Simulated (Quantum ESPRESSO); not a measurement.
# WN2 (P-6m2) in Quantum ESPRESSO: a series of runs

Runs on WN2. Level: PBE. Tasks: phonons.

Everything below comes from runs of Quantum ESPRESSO 7.5. Logs are shortened: lines on timing, memory, paths and dates and some standing lists are left out, and cuts for length are marked.

## Step 1: The structure

It takes space group P-6m2 (No. 187, hexagonal). Conventional cell: a = 2.916 Å, b = 2.916 Å, c = 3.901 Å, α = 90.00°, β = 90.00°, γ = 120.00°. W (site symmetry -6m2) has 6 N at 2.09 Å as nearest neighbours. Around N (site symmetry 3m) lie 1 N at 1.42 Å.

The cell comes from a database or a generator and needn't be the stable form of this composition.

## Step 2: Phonons, PBE

The input, pw.in:

```
&CONTROL
  calculation = 'scf'
  prefix = 'pwscf'
  outdir = './tmp'
  pseudo_dir = './pseudo'
  tprnfor = .true.
  tstress = .true.
  disk_io = 'low'
/
&SYSTEM
  ibrav = 0
  celldm(1) = 8
  nat = 3
  ntyp = 2
  ecutwfc = 56
  ecutrho = 448
  nbnd = 19
  occupations = 'smearing'
  smearing = 'fd'
  degauss = 0.00367493
/
&ELECTRONS
  conv_thr = 6d-10
  electron_maxstep = 120
  mixing_beta = 0.5
/
ATOMIC_SPECIES
W    183.8400 w_pbe_v1.2.uspp.F.UPF
N     14.0070 n_pbe_v1.2.uspp.F.UPF
CELL_PARAMETERS alat
  0.6889024276299   0.0000000000000   0.0000000000000
 -0.3444512138031   0.5966070030421   0.0000000000000
  0.0000000000000   0.0000000000000   0.9215033852608
ATOMIC_POSITIONS crystal
W      0.6666666667    0.3333333333    0.5000000000
N      0.0000000000    0.0000000000    0.1817509600
N      0.0000000000    0.0000000000    0.8182490400
K_POINTS automatic
6 6 4 0 0 1
```

The input, relax.in:

```
&CONTROL
  calculation = 'relax'
  prefix = 'pwscf'
  outdir = './tmp'
  pseudo_dir = './pseudo'
  tprnfor = .true.
  tstress = .true.
  disk_io = 'low'
  nstep = 40
  forc_conv_thr = 0.0001
  etot_conv_thr = 1d-06
/
&SYSTEM
  ibrav = 0
  celldm(1) = 8
  nat = 3
  ntyp = 2
  ecutwfc = 56
  ecutrho = 448
  nbnd = 19
  occupations = 'smearing'
  smearing = 'fd'
  degauss = 0.00367493
/
&ELECTRONS
  conv_thr = 6d-10
  electron_maxstep = 120
  mixing_beta = 0.5
/
&IONS
  ion_dynamics = 'bfgs'
/
ATOMIC_SPECIES
W    183.8400 w_pbe_v1.2.uspp.F.UPF
N     14.0070 n_pbe_v1.2.uspp.F.UPF
CELL_PARAMETERS alat
  0.6889024276299   0.0000000000000   0.0000000000000
 -0.3444512138031   0.5966070030421   0.0000000000000
  0.0000000000000   0.0000000000000   0.9215033852608
ATOMIC_POSITIONS crystal
W      0.6666666667    0.3333333333    0.5000000000
N      0.0000000000    0.0000000000    0.1817509600
N      0.0000000000    0.0000000000    0.8182490400
K_POINTS automatic
6 6 4 0 0 1
```

The input, gamma.in:

```
&CONTROL
  calculation = 'bands'
  prefix = 'pwscf'
  outdir = './tmp'
  pseudo_dir = './pseudo'
  disk_io = 'low'
  verbosity = 'high'
/
&SYSTEM
  ibrav = 0
  celldm(1) = 8
  nat = 3
  ntyp = 2
  ecutwfc = 56
  ecutrho = 448
  nbnd = 19
  occupations = 'smearing'
  smearing = 'fd'
  degauss = 0.00367493
/
&ELECTRONS
  conv_thr = 1d-08
  electron_maxstep = 120
  mixing_beta = 0.5
  diago_full_acc = .true.
  startingwfc = 'random'
/
ATOMIC_SPECIES
W    183.8400 w_pbe_v1.2.uspp.F.UPF
N     14.0070 n_pbe_v1.2.uspp.F.UPF
CELL_PARAMETERS alat
  0.6889024276217  -0.0000000000068   0.0000000000000
 -0.3444512138049   0.5966070030526   0.0000000000000
  0.0000000000000   0.0000000000000   0.9215033852608
ATOMIC_POSITIONS crystal
W      0.6666666667    0.3333333333    0.5000000000
N      0.0000000000    0.0000000000    0.1812136676
N      0.0000000000    0.0000000000    0.8187863324
K_POINTS crystal
1
0.0 0.0 0.0 1
```

The input, scf2.in:

```
&CONTROL
  calculation = 'scf'
  prefix = 'pwscf'
  outdir = './tmp'
  pseudo_dir = './pseudo'
  tprnfor = .true.
  tstress = .true.
  disk_io = 'low'
/
&SYSTEM
  ibrav = 0
  celldm(1) = 8
  nat = 3
  ntyp = 2
  ecutwfc = 56
  ecutrho = 448
  nbnd = 19
  occupations = 'fixed'
/
&ELECTRONS
  conv_thr = 1d-13
  electron_maxstep = 120
  mixing_beta = 0.5
  startingpot = 'file'
/
ATOMIC_SPECIES
W    183.8400 w_pbe_v1.2.uspp.F.UPF
N     14.0070 n_pbe_v1.2.uspp.F.UPF
CELL_PARAMETERS alat
  0.6889024276217  -0.0000000000068   0.0000000000000
 -0.3444512138049   0.5966070030526   0.0000000000000
  0.0000000000000   0.0000000000000   0.9215033852608
ATOMIC_POSITIONS crystal
W      0.6666666667    0.3333333333    0.5000000000
N      0.0000000000    0.0000000000    0.1812136676
N      0.0000000000    0.0000000000    0.8187863324
K_POINTS automatic
6 6 4 0 0 1
```

The input, ph.in:

```
phonons of WN2
&INPUTPH
  prefix = 'pwscf'
  outdir = './tmp'
  tr2_ph = 1d-18
  fildyn = 'dyn'
  niter_ph = 90
  alpha_mix(1) = 0.7
  epsil = True
/
0.0000000000 0.0000000000 0.0000000000
```

The input, dynmat.in:

```
&INPUT
  fildyn = 'dyn'
  asr = 'crystal'
  lperm = .true.
  filout = 'dynmat.disp'
  fileig = 'dynmat.eig'
/
```

The input, dynmat_lo.in:

```
&INPUT
  fildyn = 'dyn'
  asr = 'crystal'
  filout = 'dynmat_lo.disp'
  fileig = 'dynmat_lo.eig'
  q(1) = 0
  q(2) = 0
  q(3) = 1
/
```

Potentials or basis: GBRV 1.5 PBE.

The run is started by

```bash
$ OMP_NUM_THREADS=1 pw.x -in pw.in > pw.out
$ OMP_NUM_THREADS=1 pw.x -in relax.in > relax.out
$ OMP_NUM_THREADS=1 pw.x -in gamma.in > gamma.out
$ OMP_NUM_THREADS=1 pw.x -in scf2.in > scf2.out
$ OMP_NUM_THREADS=1 ph.x -in ph.in > ph.out
$ OMP_NUM_THREADS=1 dynmat.x -in dynmat.in > dynmat.out
$ OMP_NUM_THREADS=1 dynmat.x -in dynmat_lo.in > dynmat_lo.out
```

pw.out:

```text
This program is part of the open-source Quantum ESPRESSO suite
     for quantum simulation of materials; please cite
[... 9 lines left out ...]
     --------------------
     sticks:   dense  smooth     PW     G-vecs:    dense   smooth      PW
     Sum         931     475    151                30943    10937    1909

     Using Slab Decomposition

     bravais-lattice index     =            0
     lattice parameter (alat)  =       8.0000  a.u.
     unit-cell volume          =     193.9157 (a.u.)^3
     number of atoms/cell      =            3
     number of atomic types    =            2
     number of electrons       =        24.00
     number of Kohn-Sham states=           19
     kinetic-energy cutoff     =      56.0000  Ry
     charge density cutoff     =     448.0000  Ry
     scf convergence threshold =      6.0E-10
     mixing beta               =       0.5000
     number of iterations used =            8  plain     mixing
     Exchange-correlation= SLA  PW   PBE  PBE
                           (   1   4   3   4   0   0   0)

     celldm(1)=   8.000000  celldm(2)=   0.000000  celldm(3)=   0.000000
     celldm(4)=   0.000000  celldm(5)=   0.000000  celldm(6)=   0.000000

     crystal axes: (cart. coord. in units of alat)
               a(1) = (   0.688902   0.000000   0.000000 )
               a(2) = (  -0.344451   0.596607   0.000000 )
               a(3) = (   0.000000   0.000000   0.921503 )

     reciprocal axes: (cart. coord. in units 2 pi/alat)
               b(1) = (  1.451584  0.838073 -0.000000 )
               b(2) = (  0.000000  1.676145  0.000000 )
               b(3) = (  0.000000 -0.000000  1.085183 )

     PseudoPot. # 1 for W  read from file:
     w_pbe_v1.2.uspp.F.UPF
     Pseudo is Ultrasoft + core correction, Zval = 14.0
     Generated by new atomic code, or converted to UPF format
     Using radial grid of  923 points,  8 beta functions with:
                l(1) =   0
                l(2) =   0
                l(3) =   0
                l(4) =   1
                l(5) =   1
                l(6) =   2
                l(7) =   2
                l(8) =   3
     Q(r) pseudized with  6 coefficients,  rinner =    1.350   1.350   1.350
                                                       1.350   1.350   1.350
                                                       1.350

     PseudoPot. # 2 for N  read from file:
     n_pbe_v1.2.uspp.F.UPF
     Pseudo is Ultrasoft + core correction, Zval =  5.0
     Generated by new atomic code, or converted to UPF format
     Using radial grid of  729 points,  4 beta functions with:
                l(1) =   0
                l(2) =   0
                l(3) =   1
                l(4) =   1
     Q(r) pseudized with  8 coefficients,  rinner =    0.900   0.900   0.900

     atomic species   valence    mass     pseudopotential
     W                14.00   183.84000     W ( 1.00)
     N                 5.00    14.00700     N ( 1.00)

     12 Sym. Ops. (no inversion) found

   Cartesian axes

     site n.     atom                  positions (alat units)
         1        W      tau(   1) = (   0.3444512   0.1988690   0.4607517  )
         2        N      tau(   2) = (   0.0000000   0.0000000   0.1674841  )
         3        N      tau(   3) = (   0.0000000   0.0000000   0.7540193  )

     number of k points=    14  Fermi-Dirac smearing, width (Ry)=  0.0037
                       cart. coord. in units 2pi/alat
        k(    1) = (   0.0000000   0.0000000   0.1356479), wk =   0.0277778
        k(    2) = (   0.0000000   0.0000000   0.4069437), wk =   0.0277778
        k(    3) = (   0.0000000   0.2793575   0.1356479), wk =   0.1666667
        k(    4) = (   0.0000000   0.2793575   0.4069437), wk =   0.1666667
        k(    5) = (   0.0000000   0.5587151   0.1356479), wk =   0.1666667
        k(    6) = (   0.0000000   0.5587151   0.4069437), wk =   0.1666667
        k(    7) = (   0.0000000  -0.8380726   0.1356479), wk =   0.0833333
        k(    8) = (   0.0000000  -0.8380726   0.4069437), wk =   0.0833333
        k(    9) = (   0.2419307   0.4190363   0.1356479), wk =   0.1666667
        k(   10) = (   0.2419307   0.4190363   0.4069437), wk =   0.1666667
        k(   11) = (   0.2419307   0.6983939   0.1356479), wk =   0.3333333
        k(   12) = (   0.2419307   0.6983939   0.4069437), wk =   0.3333333
        k(   13) = (   0.4838615   0.8380726   0.1356479), wk =   0.0555556
        k(   14) = (   0.4838615   0.8380726   0.4069437), wk =   0.0555556

     Dense  grid:    30943 G-vectors     FFT dimensions: (  40,  40,  50)

     Smooth grid:    10937 G-vectors     FFT dimensions: (  27,  27,  36)

     Initial potential from superposition of free atoms

     starting charge      23.8996, renormalised to      24.0000

     negative rho (up, down):  6.388E-02 0.000E+00
     Starting wfcs are   21 randomized atomic wfcs

     Self-consistent Calculation

     iteration #  1     ecut=    56.00 Ry     beta= 0.50
     Davidson diagonalization with overlap
     ethr =  1.00E-02,  avg # of iterations =  3.0

     negative rho (up, down):  6.571E-02 0.000E+00

     total energy              =    -199.29206959 Ry
     estimated scf accuracy    <       0.51839832 Ry

     iteration #  2     ecut=    56.00 Ry     beta= 0.50
     Davidson diagonalization with overlap
     ethr =  2.16E-03,  avg # of iterations =  2.0

     negative rho (up, down):  6.733E-02 0.000E+00

     total energy              =    -199.38209862 Ry
     estimated scf accuracy    <       0.52287746 Ry

     iteration #  3     ecut=    56.00 Ry     beta= 0.50
     Davidson diagonalization with overlap
     ethr =  2.16E-03,  avg # of iterations =  1.4

     negative rho (up, down):  6.855E-02 0.000E+00

     total energy              =    -199.48238269 Ry
     estimated scf accuracy    <       0.01171023 Ry

     iteration #  4     ecut=    56.00 Ry     beta= 0.50
     Davidson diagonalization with overlap
     ethr =  4.88E-05,  avg # of iterations =  2.8

     negative rho (up, down):  6.927E-02 0.000E+00

     total energy              =    -199.48404382 Ry
     estimated scf accuracy    <       0.00071610 Ry

     iteration #  5     ecut=    56.00 Ry     beta= 0.50
     Davidson diagonalization with overlap
     ethr =  2.98E-06,  avg # of iterations =  3.6

     negative rho (up, down):  6.931E-02 0.000E+00

     total energy              =    -199.48409475 Ry
     estimated scf accuracy    <       0.00002727 Ry
[... 10 lines left out ...]
     iteration #  7     ecut=    56.00 Ry     beta= 0.50
     Davidson diagonalization with overlap
     ethr =  6.51E-09,  avg # of iterations =  3.1

     negative rho (up, down):  6.925E-02 0.000E+00

     total energy              =    -199.48410143 Ry
     estimated scf accuracy    <       0.00000005 Ry

     iteration #  8     ecut=    56.00 Ry     beta= 0.50
     Davidson diagonalization with overlap
     ethr =  1.98E-10,  avg # of iterations =  2.3

     negative rho (up, down):  6.925E-02 0.000E+00

     total energy              =    -199.48410145 Ry
     estimated scf accuracy    <       0.00000002 Ry

     iteration #  9     ecut=    56.00 Ry     beta= 0.50
     Davidson diagonalization with overlap
     ethr =  8.11E-11,  avg # of iterations =  1.8

     negative rho (up, down):  6.925E-02 0.000E+00

     total energy              =    -199.48410145 Ry
     estimated scf accuracy    <          7.5E-10 Ry

     iteration # 10     ecut=    56.00 Ry     beta= 0.50
     Davidson diagonalization with overlap
     ethr =  3.13E-12,  avg # of iterations =  3.0

     negative rho (up, down):  6.925E-02 0.000E+00

     End of self-consistent calculation

          k = 0.0000 0.0000 0.1356 (  1391 PWs)   bands (ev):

   -57.0623 -21.2808 -21.0555 -21.0555  -2.8742   4.5541   7.8206  11.7178
    11.7178  15.2726  15.2726  16.4600  19.3981  19.3981  21.3193  21.9784
    21.9784  26.0119  29.9785

          k = 0.0000 0.0000 0.4069 (  1398 PWs)   bands (ev):

   -57.0621 -21.3076 -21.0544 -21.0544  -2.1626   2.2261  11.0808  12.3608
    12.3608  13.8055  13.8055  15.1245  20.2001  20.2001  22.1845  22.1853
    22.1853  24.7237  26.6541

          k = 0.0000 0.2794 0.1356 (  1375 PWs)   bands (ev):

   -57.0479 -21.2746 -21.2406 -21.1034  -2.5602   4.6415   7.9466  10.7562
    11.9989  14.8667  14.9161  16.0402  19.5448  19.7513  21.8233  22.7741
    23.2598  26.4503  30.1450

          k = 0.0000 0.2794 0.4069 (  1386 PWs)   bands (ev):

   -57.0476 -21.2726 -21.2645 -21.1022  -2.0252   2.6942  10.6405  11.6280
    12.1722  13.2389  14.1712  15.4587  20.4818  20.6801  21.2491  22.2335
    23.8924  26.1835  27.2136

          k = 0.0000 0.5587 0.1356 (  1372 PWs)   bands (ev):

   -57.0188 -21.6921 -21.1979 -21.1595  -1.9230   4.5746   8.1260   9.5520
    12.2767  14.4090  14.4703  15.5787  20.3292  20.3807  22.3606  24.1371
    25.7027  27.5588  29.2878

          k = 0.0000 0.5587 0.4069 (  1374 PWs)   bands (ev):

   -57.0186 -21.6879 -21.1964 -21.1785  -1.7642   3.5422   9.6709  10.6606
    11.5535  12.7687  15.4825  16.0760  20.0517  21.1560  21.7049  22.6926
    24.9618  28.1773  29.2836

          k = 0.0000-0.8381 0.1356 (  1366 PWs)   bands (ev):

   -57.0043 -21.8917 -21.2444 -21.1184  -1.5933   4.4644   7.9793   9.2207
    12.2514  14.4016  14.4293  15.4851  20.9795  21.1580  22.9283  24.7063
    26.0684  26.8125  30.0929

          k = 0.0000-0.8381 0.4069 (  1370 PWs)   bands (ev):

   -57.0040 -21.8867 -21.2427 -21.1347  -1.6368   3.8892   9.1833  10.3284
    11.2532  12.9853  15.6793  16.2696  21.4064  21.4228  22.1597  22.9300
    23.4708  27.8901  30.9217

          k = 0.2419 0.4190 0.1356 (  1373 PWs)   bands (ev):

   -57.0261 -21.5505 -21.2166 -21.1800  -2.0835   4.6411   8.2336   9.8111
    11.9939  13.7794  15.0518  15.9768  19.7924  20.4718  21.9377  23.9140
    25.4296  27.2399  29.6477

          k = 0.2419 0.4190 0.4069 (  1375 PWs)   bands (ev):

   -57.0259 -21.5469 -21.2149 -21.2003  -1.8263   3.3704  10.1672  10.5208
    11.7758  12.7818  15.0480  16.1098  19.7576  21.1772  21.4817  22.6349
    25.2261  27.8011  28.5948

          k = 0.2419 0.6984 0.1356 (  1370 PWs)   bands (ev):

   -57.0043 -21.7896 -21.3560 -21.1185  -1.5923   4.5530   8.3789   9.3502
    11.3973  13.1460  15.5102  16.0954  19.9670  21.5256  22.5668  24.8584
    26.4614  28.0298  30.0243

          k = 0.2419 0.6984 0.4069 (  1369 PWs)   bands (ev):

   -57.0040 -21.7850 -21.3538 -21.1349  -1.6277   3.9830   9.3456  10.1228
    11.2574  13.0514  15.5235  16.5704  19.4763  21.3896  22.3868  22.8729
    25.2294  28.6318  30.3481

          k = 0.4839 0.8381 0.1356 (  1380 PWs)   bands (ev):

   -56.9970 -21.6928 -21.5849 -21.0980  -1.4238   4.5882   8.7013   9.8765
    10.1497  12.3726  16.4343  16.5504  19.0695  21.6229  23.0028  25.1158
    27.3590  29.0370  29.8938

          k = 0.4839 0.8381 0.4069 (  1350 PWs)   bands (ev):

   -56.9967 -21.6880 -21.5823 -21.1130  -1.5519   4.2418   9.0659  10.0315
    11.1296  13.8513  14.5383  17.3712  19.4595  19.6976  22.6909  23.3352
    26.8046  29.5498  29.5513

     the Fermi energy is    18.2212 ev

!    total energy              =    -199.48410145 Ry
     estimated scf accuracy    <          1.7E-11 Ry
     smearing contrib. (-TS)   =      -0.00000000 Ry
     internal energy E=F+TS    =    -199.48410145 Ry

     The total energy is F=E-TS. E is the sum of the following terms:
     one-electron contribution =     -22.82988317 Ry
     hartree contribution      =      26.45042066 Ry
     xc contribution           =     -52.08420328 Ry
     ewald contribution        =    -151.02043565 Ry

     convergence has been achieved in  10 iterations

     negative rho (up, down):  6.925E-02 0.000E+00

     Forces acting on atoms (cartesian axes, Ry/au):

     atom    1 type  1   force =    -0.00000000   -0.00000000    0.00000000
     atom    2 type  2   force =    -0.00000000    0.00000000   -0.00485503
     atom    3 type  2   force =     0.00000000    0.00000000    0.00485503

     Total force =     0.006866     Total SCF correction =     0.000000

     Computing stress (Cartesian axis) and pressure

     negative rho (up, down):  6.925E-02 0.000E+00
          total   stress  (Ry/bohr**3)                   (kbar)     P=       44.83
   0.00027832  -0.00000000   0.00000000           40.94       -0.00        0.00
  -0.00000000   0.00027832   0.00000000           -0.00       40.94        0.00
   0.00000000   0.00000000   0.00035751            0.00        0.00       52.59

=------------------------------------------------------------------------------=
   JOB DONE.
=------------------------------------------------------------------------------=
```

It took 7.1 min on 1 thread of Intel Xeon Platinum 8259CL at 2.50GHz (Skylake/Cascade Lake), shared host; peak memory 0.26 GiB.

What came out:

| Item | Value |
| --- | --- |
| Free energy | -2714.1197 eV |
| Pressure after relaxing | 4.4 GPa |
| Electronic dielectric tensor (diagonal) | 14.76, 14.76, 10.97 |
| Born charges (mean of the diagonal) | W +0.23; N -0.11 e |
| Highest phonon frequency at Γ, LO-TO splitting left out | 1079 cm⁻¹ |
| Static dielectric tensor (diagonal) | 14.83, 14.83, 10.99 |

The path:
```
step  energy change (eV)  largest force (eV/Å)  pressure (GPa)
   1              0.0000                0.1248            4.48
   2             -0.0003                0.0282            4.36
   3             -0.0003                0.0003            4.38
```

Final structure:
```
W N
1.0
     2.91641    0.00000    0.00000
    -1.45821    2.52569    0.00000
     0.00000    0.00000    3.90111
W N
1 2
Direct
  0.66667 0.33333 0.50000
  0.00000 0.00000 0.18121
  0.00000 0.00000 0.81879
```

Phonon frequencies in cm⁻¹ (negative: imaginary):
```tsv
q point	frequencies
(0.000, 0.000, 0.000)	-1 1 1 556 556 631 631 739 1079
```

Electronic dielectric tensor:
```
14.76  0.00  0.00
 0.00 14.76  0.00
 0.00  0.00 10.97
```

Born effective charge tensors (e):
atom 1, W
```
 0.53  0.00  0.00
 0.00  0.53  0.00
 0.00  0.00 -0.39
```
atom 2, N
```
-0.27  0.00  0.00
 0.00 -0.27  0.00
 0.00  0.00  0.20
```
atom 3, N
```
-0.27  0.00  0.00
 0.00 -0.27  0.00
 0.00  0.00  0.20
```

Optical modes at Γ, degenerate ones joined, polar ones without the macroscopic field:
```
cm⁻¹  components  symmetry     active in  IR intensity, summed ((D/Å)²/amu)
 556           2        E'  IR and Raman                               0.54
 631           2       E''         Raman                               0.00
 739           1      A''2            IR                               0.14
1079           1       A'1         Raman                               0.00
```

Static dielectric tensor, electrons and zone-centre modes:
```
14.83  0.00  0.00
 0.00 14.83  0.00
 0.00  0.00 10.99
```

Caveat: the mesh is thin for the dielectric tensor, Born charges and intensities, which usually come out too large; the cell is more than 3 GPa from zero pressure, which shifts response properties. Spin-orbit coupling is left out, which matters for the levels of W.

[end of part 1 of 4]
